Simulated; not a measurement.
# Ta2O5 (P2/m): notebook, part 2 of 2

Earlier steps stand in the parts before.

## (3) Relaxation of cell and atoms, RPBE

input.yaml

```yaml
crystal:
  lattice:
    - [3.8414080139, 0.0, 0.0]
    - [0.0, 3.86271575, 0.0]
    - [-1.8189421445, 0.0, 6.5289594201]
  atoms:
    - { symbol: Ta, position: [0.35046927, 0.0, 0.20868547] }
    - { symbol: Ta, position: [0.64953073, 0.0, 0.79131453] }
    - { symbol: O, position: [0.5, 0.0, 0.5] }
    - { symbol: O, position: [0.81023943, 0.0, 0.12937875] }
    - { symbol: O, position: [0.18976057, 0.0, 0.87062125] }
    - { symbol: O, position: [0.3378757, 0.5, 0.20167071] }
    - { symbol: O, position: [0.6621243, 0.5, 0.79832929] }
hamiltonian:
  xc: rpbe
  pseudopotentials: { kind: paw }
kpoints:
  mp_grid: { grid: [7, 7, 4] }
scf:
  occupations: { method: fermi_dirac, width: 0.05 }
output:
  forces: true
  stress: true
  eigenvalues: true
  write_density: true
  write_potential: true
  elf: true
  volumetric_format: npy
relax:
  f_tol: 0.01
  max_steps: 40
  cell: { stress_tol: 0.05 }
```

Potentials or basis: built-in PAW.

On the command line:

```console
dft run input.yaml --threads 4 --pin off --max-ram 11264MiB --backend cpu --events-out ev --progress --plain --runs-dir out
```

Standard output:

```text
Warning: RAYON_NUM_THREADS=4 ignored (pool sized by the plan → 4); use --threads N
Engine: dft, aarch64-unknown-linux-gnu
Pseudopotentials: kind: paw
Pseudopotential: Ta, paw, valence charge 13, recommended cutoff 420 eV (normal), Ta.paw
Pseudopotential: O, paw, valence charge 6, recommended cutoff 420 eV (normal), O.paw
Functional definition: RPBE
  parameter kappa = 0.804
  parameter beta = 0.06672455060314922
  exchange = rpbe_x(kappa = kappa, mu = beta*pi^2/3)
  correlation = pbe_c(beta = beta)
Crystal: 7 atoms, lattice volume = 96.878 Å³
Basis set: ecut = 420 eV, 1913 PW (Γ), exchange–correlation on 54×54×96 points (8 copies of the dense FFT grid, shifted against one another)
Bands: 35, of which v1, the nominal top of the filled ones, is band 28 counted from 1 (27 counted from 0)
Symmetry: 4 space group operations
Space group: P2/m (ITA 10), of the structure as read, at distance tolerance 4.6e-5 Å
k-points: 60 of 196
Non-local potential: Ta, projectors of the file, l = 0: 3, l = 1: 2, l = 2: 2, l = 3: 1
Non-local potential: O, projectors of the file, l = 0: 2, l = 1: 2, l = 2: 1
PAW form: soft (Blöchl's): semilocal exchange-correlation on the pseudo side does not see the compensation charge
PAW frozen core: Ta, regenerated for the run's functional, and the local potential with it (the file was generated under x = pbe(κ = 0.804, μ = 0.2195149727645171), c = pbe(β = 0.06672455060314922))
PAW frozen core: O, regenerated for the run's functional, and the local potential with it (the file was generated under x = pbe(κ = 0.804, μ = 0.2195149727645171), c = pbe(β = 0.06672455060314922))
PAW one-centre angular grid: Ta, 590 points (default); XC on 64 Gauss nodes
PAW one-centre angular grid: O, 110 points (default); XC on 64 Gauss nodes
Initial density: superposition of atomic densities (neutral atoms: chi_scale 0, normalization atom), corrected by the library's trained network
Initial wavefunctions: pseudopotential atomic-orbital guess
Functional: x = rpbe, c = pbe(β = 0.06672455060314922)
SCF iter   1: F=—  HF=-22743.094117 eV  |F-HF|=—  |Δ(HF+E_count)|=         —  Δρ=4.70e-3  dr2=1.74e-2  ethr=1.77e-3  ⟨swp⟩=5.9  Hψ=8809  notcnv=0  defer=1
[... 136 lines left out ...]
  E_paw        = -17614.924766  (= ΣΔE_a)
  E_vpaw       = -399.881343  (= ΣTr[D̂ρ^β])
  E_aug_tail   = 0.012253  (compensation charges beyond the density's cutoff)
  E_ewald      = -3381.336231
  E_core_change = -0.160160  (= ΣΔE_core)
  E_smearing   = -0.000000  (= −TS)
  E_closure    = 0.000000  (closes the sum)
  Σ components = -22743.177661   (vs F -22743.177661, Δ=0.00e0)
--- Forces (eV/Å), atoms counted from 1 ---
  atom   1  Ta    -0.00029417     0.00000000     0.00660128
  atom   2  Ta     0.00029417    -0.00000000    -0.00660128
  atom   3  O      0.00000000     0.00000000     0.00000000
  atom   4  O     -0.00036288    -0.00000000    -0.00656936
  atom   5  O      0.00036288     0.00000000     0.00656936
  atom   6  O      0.00022114    -0.00000000    -0.00175385
  atom   7  O     -0.00022114     0.00000000     0.00175385
  max |Σ_I F_I| component: 2.71e-20 eV/Å
--- Stress (GPa, compression-positive) ---
        0.002263       0.000000      -0.016879
        0.000000       0.016599       0.000000
       -0.016879       0.000000      -0.015153
  P = ⅓ Tr σ = 0.0012 GPa (0.012 kbar)
--- Band table (eV; the first three rows and the last of 60) ---
  k-point 0: bands = ["-61.2176", "-61.2113", "-27.9223", "-27.7592", "-27.7188", "-27.7123", "-27.5754", "-27.5590", "-11.5664", "-10.8239", "-10.2842", "-10.1997", "-10.1750", "1.8357", "1.9854", "2.0310", "3.6987", "3.7442", "4.2702", "4.4344", "4.6887", "5.0662", "5.4167", "5.8076", "5.8737", "6.0170", "6.1558", "6.2084", "9.0562", "9.4050", "9.5444", "11.0085", "11.0553", "12.2144", "12.4658"]
  k-point 1: bands = ["-61.2174", "-61.2114", "-27.8964", "-27.7607", "-27.7459", "-27.7108", "-27.5741", "-27.5603", "-11.4929", "-10.8268", "-10.4073", "-10.2147", "-10.1115", "1.2478", "1.9412", "2.7667", "3.7962", "3.9171", "4.2207", "4.2672", "4.5979", "5.1143", "5.5189", "5.8648", "5.8762", "5.9245", "6.0598", "6.1546", "9.0383", "9.4253", "9.5401", "10.9424", "11.1419", "12.4177", "12.6852"]
  k-point 2: bands = ["-61.2172", "-61.2116", "-27.8531", "-27.7904", "-27.7620", "-27.7095", "-27.5725", "-27.5619", "-11.4056", "-10.8312", "-10.5199", "-10.2127", "-10.0881", "1.0119", "1.8636", "3.2694", "3.8639", "4.0409", "4.1569", "4.2584", "4.3735", "5.1698", "5.6825", "5.7682", "5.8881", "5.9465", "5.9812", "6.0410", "9.0222", "9.4438", "9.5372", "10.8727", "11.2264", "12.3743", "12.4876"]
  k-point 59: bands = ["-61.2140", "-61.2124", "-27.9098", "-27.8654", "-27.7726", "-27.7260", "-27.6664", "-27.6600", "-10.6861", "-10.2102", "-10.0533", "-8.9572", "-8.9218", "0.8939", "1.4284", "1.4633", "1.6832", "1.9593", "2.1062", "2.3848", "2.6746", "3.1516", "4.2687", "4.4579", "4.5881", "6.0903", "6.6379", "6.7362", "9.9974", "11.5458", "12.1023", "12.5225", "12.9311", "13.1534", "13.7871"]
--- Relaxed structure (8 steps of the walk, 8 accepted, 2 SCFs on fresh bases) ---
  F+E_penalty+E_count = -22743.17766061 eV   max|allowed force component| = 6.601e-3 eV/Å   (the final SCF, on the basis selected at the relaxed cell)
  cell:  # Å, volume = 100.3567 Å³
    - [3.8867224189935445, -6.222081507080601e-18, -0.02802176395675693]
    - [-6.256594495616532e-18, 3.9037809431476034, 1.124349304483469e-17]
    - [-1.8880254701895967, 2.195053913532879e-17, 6.627815859970447]
  atoms:
    - { symbol: Ta, position: [0.3546280205782147, 3.362241492446155e-19, 0.20958132445755184] }
    - { symbol: Ta, position: [0.6453719794217851, -3.3622414924461587e-19, 0.7904186755424482] }
    - { symbol: O, position: [0.5000000000000001, 0.0, 0.5000000000000001] }
    - { symbol: O, position: [0.8149787836437895, 4.2607910220483336e-19, 0.13051401902763357] }
    - { symbol: O, position: [0.18502121635621072, -4.2607910220483336e-19, 0.8694859809723667] }
    - { symbol: O, position: [0.35162455651153485, 0.5, 0.20481982641126684] }
    - { symbol: O, position: [0.6483754434884652, 0.5, 0.7951801735887334] }
```

rho_z.tsv:

```text
# z_ang	rho[e/angstrom^3]
# format = dft-planar-average/11
# lattice	3.886722419	-0.000000000	-0.028021764
# lattice	-0.000000000	3.903780943	0.000000000
# lattice	-1.888025470	0.000000000	6.627815860
# sites	7
# site	73	0.982645799	0.000000000	1.379129124
# site	73	1.016051149	0.000000000	5.220664973
# site	8	0.999348474	0.000000000	3.299897048
# site	8	2.921182517	-0.000000000	0.842185742
# site	8	-0.922485568	0.000000000	5.757608354
# site	8	0.979961998	1.951890472	1.347654954
# site	8	1.018734951	1.951890472	5.252139142
0.000000	1.586239e-1
0.143573	1.753245e-1
0.287145	2.300155e-1
0.430718	3.346990e-1
0.574291	4.972155e-1
0.717863	7.047876e-1
[... 40 lines left out ...]
6.604341	2.300155e-1
6.747914	1.753245e-1
```

v_z.tsv:

```text
# z_ang	v_es[eV]	v_tot[eV]
# format = dft-planar-average/11
# xc	rpbe
# density_cutoff_ev	1680
# datasets	Ta=:simpson_from_first_knot:soft:shift=398027	O=:simpson_from_first_knot:soft:shift=155083
# lattice	3.886722419	-0.000000000	-0.028021764
# lattice	-0.000000000	3.903780943	0.000000000
# lattice	-1.888025470	0.000000000	6.627815860
# sites	7
# site	73	0.982645799	0.000000000	1.379129124
# site	73	1.016051149	0.000000000	5.220664973
# site	8	0.999348474	0.000000000	3.299897048
# site	8	2.921182517	-0.000000000	0.842185742
# site	8	-0.922485568	0.000000000	5.757608354
# site	8	0.979961998	1.951890472	1.347654954
# site	8	1.018734951	1.951890472	5.252139142
0.000000	1.042839e1	3.283729e0
0.143573	1.015096e1	2.717943e0
0.287145	8.976061e0	1.003144e0
0.430718	7.005639e0	-1.724763e0
0.574291	4.729554e0	-5.217706e0
0.717863	2.137681e0	-9.129638e0
[... 40 lines left out ...]
6.604341	8.976061e0	1.003144e0
6.747914	1.015096e1	2.717943e0
```

Run time: 34 s. Hardware: 4 threads of Arm Neoverse V2, shared host; peak memory 0.49 GiB.

Results:

```yaml
Free_energy: -22743.1777 eV
Relaxed_volume: 14.34 Å³/atom
Relaxed_cell: a = 3.887 Å, b = 3.904 Å, c = 6.891 Å, α = 90.00°, β = 106.31°, γ = 90.00°
Space_group_after_relaxing_to_0.05_Å: Cmmm (No. 65)
Energy_gained_by_relaxing: 12.1 meV/atom
Ionic_steps: 10
Pressure_after_relaxing: 0.0 GPa
Largest_force_after_relaxing: 0.007 eV/Å
Band_gap_on_the_k_mesh: 2.29 eV, indirect (least direct gap 2.85 eV)
```

Forces on the atoms (eV/Å):
```
Ta   0.000  0.000  0.007
Ta   0.000  0.000 -0.007
O    0.000  0.000  0.000
O    0.000  0.000 -0.007
O    0.000  0.000  0.007
O    0.000  0.000 -0.002
O    0.000  0.000  0.002
```

Step by step:
```tsv
step	energy change (eV)	largest force (eV/Å)	volume (Å³)
1	0.0000	0.1203	96.88
2	-0.0668	0.0318	100.65
3	-0.0697	0.0169	100.26
4	-0.0698	0.1013	100.23
5	-0.0701	0.0325	100.18
6	-0.0702	0.0015	100.23
7	-0.0843	0.0018	100.23
8	-0.0839	0.0059	100.36
9	-0.0841	0.0067	100.36
10	-0.0845	0.0066	100.36
```

Final structure:
```cif
data_structure
_symmetry_space_group_name_H-M 'P 1'
_symmetry_Int_Tables_number 1
_cell_length_a 3.8868
_cell_length_b 3.9038
_cell_length_c 6.8915
_cell_angle_alpha 90.000
_cell_angle_beta 106.313
_cell_angle_gamma 90.000
_cell_volume 100.36
loop_
_atom_site_label
_atom_site_type_symbol
_atom_site_fract_x
_atom_site_fract_y
_atom_site_fract_z
_atom_site_occupancy
Ta1 Ta 0.35463 0.00000 0.20958 1
Ta2 Ta 0.64537 0.00000 0.79042 1
O1 O 0.50000 0.00000 0.50000 1
O2 O 0.81498 0.00000 0.13051 1
O3 O 0.18502 0.00000 0.86949 1
O4 O 0.35162 0.50000 0.20482 1
O5 O 0.64838 0.50000 0.79518 1
```

Levels at points of the mesh, in eV from the valence-band top:
```tsv
k point	band 24	band 25	band 26	band 27	band 28	band 29	band 30	band 31	band 32	band 33
(0.00, 0.00, 0.00)	-0.93	-0.86	-0.72	-0.58	-0.53	2.32	2.67	2.81	4.27	4.32
(0.00, 0.00, -0.50)	-0.97	-0.85	-0.79	-0.76	-0.70	2.29	2.71	2.80	4.14	4.49
```

Caveat: odd divisions of the mesh miss points on the zone boundary, where band edges often lie, so the gap on the mesh can be too wide; the plane-wave basis is chosen anew once the cell has moved, so the energies of steps on either side of that aren't comparable; the pressure holds a Pulay correction of +0.5 GPa for the finite cutoff; spin-orbit coupling is left out, which moves the levels of the heavy elements; the PAW data sets come from PBE, with cores solved anew for the run's functional, which leaves a small shift of forces and pressure.
